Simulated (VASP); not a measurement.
Set up this calculation in VASP 6.6.1, as an ASE script.

```yaml
Task: single point
Functional: PBE
Potentials_or_basis: VASP PAW PBE potentials, release 64 (Ce, H)
Cutoff: 520 eV
k_mesh: 8 × 8 × 8
Occupations: gaussian, width 0.02 eV
Spin: collinear spin, ferromagnetic start
Starting_moments: "[1.0, 0.0, 0.0, 0.0] μB"
Further_INCAR_settings: ALGO = Fast; EDIFF = 1.00e-06; NBANDS = 20
```

The structure of CeH3 lies in CeH3.cif:

```cif
data_CeH3
_cell_length_a 3.85102621
_cell_length_b 3.85102621
_cell_length_c 3.85102621
_cell_angle_alpha 60.00000000
_cell_angle_beta 60.00000000
_cell_angle_gamma 60.00000000
_space_group_name_H-M_alt 'P1'
_space_group_name_Hall 'P 1'
_space_group_IT_number 1
loop_
_space_group_symop_operation_xyz
'x,y,z'
loop_
_atom_site_label
_atom_site_type_symbol
_atom_site_symmetry_multiplicity
_atom_site_Wyckoff_symbol
_atom_site_fract_x
_atom_site_fract_y
_atom_site_fract_z
_atom_site_occupancy
Ce1 Ce 1 a 0.0000000000 0.0000000000 0.0000000000 1
H1 H 1 a 0.2500000000 0.2500000000 0.2500000000 1
H2 H 1 a 0.7500000000 0.7500000000 0.7500000000 1
H3 H 1 a 0.5000000000 0.5000000000 0.5000000000 1
```

The cell is a database's computed one.

One way to write it, as run:

run.py

```python
from ase.calculators.vasp import Vasp
from ase.dft.bandgap import bandgap
from ase.io import read

atoms = read('CeH3.cif')
atoms.set_initial_magnetic_moments([1.0, 0.0, 0.0, 0.0])
calc = Vasp(
    directory='calc',
    xc='pbe',
    pp='PBE',
    setups='recommended',
    prec='Accurate',
    encut=520,
    ediff=1e-06,
    ismear=0,
    sigma=0.02,
    lreal=False,
    lasph=True,
    nelm=120,
    algo='Fast',
    isif=2,
    lwave=False,
    lcharg=False,
    ispin=2,
    lorbit=11,
    lmaxmix=6,
    kpts=[8, 8, 8],
    gamma=True,
    nbands=20,
)
atoms.calc = calc

print('energy (eV):', atoms.get_potential_energy())
print('free energy (eV):', atoms.get_potential_energy(force_consistent=True))
print('forces (eV/A):')
print(atoms.get_forces())
print('stress (eV/A^3, Voigt):', atoms.get_stress())
print('Fermi level (eV):', calc.get_fermi_level())
print('moment (muB):', atoms.get_magnetic_moment())
print('site moments (muB):', atoms.get_magnetic_moments())
gap, top, bottom = bandgap(calc)
print('band gap (eV):', gap, 'from (spin, k, band)', top, 'to', bottom)
```

Potentials or basis: VASP PAW PBE potentials, release 64 (Ce, H).

Launch:

```console
$ python run.py
```

Results of the run:

```json
{
 "Pressure": "-0.6 GPa",
 "Band gap on the k mesh": "none (metal or under the smearing width)",
 "Net moment": "1.00 μB per cell",
 "Site moments": "Ce +0.94; H -0.01 μB",
 "Valence electrons inside the program's atomic spheres": "Ce 9.61; H 0.56, 0.49"
}
```

Caveat: the magnetic or orbital state may not be the lowest; spin-orbit coupling is left out, which moves the levels of the heavy elements; without U or exact exchange the f levels are misplaced, which can close gaps and shift moments and volumes.

It took 64 s on 1 thread of Intel(R) Xeon(R) 6975P-C (Granite Rapids) (shared host), peak memory 0.22 GiB.
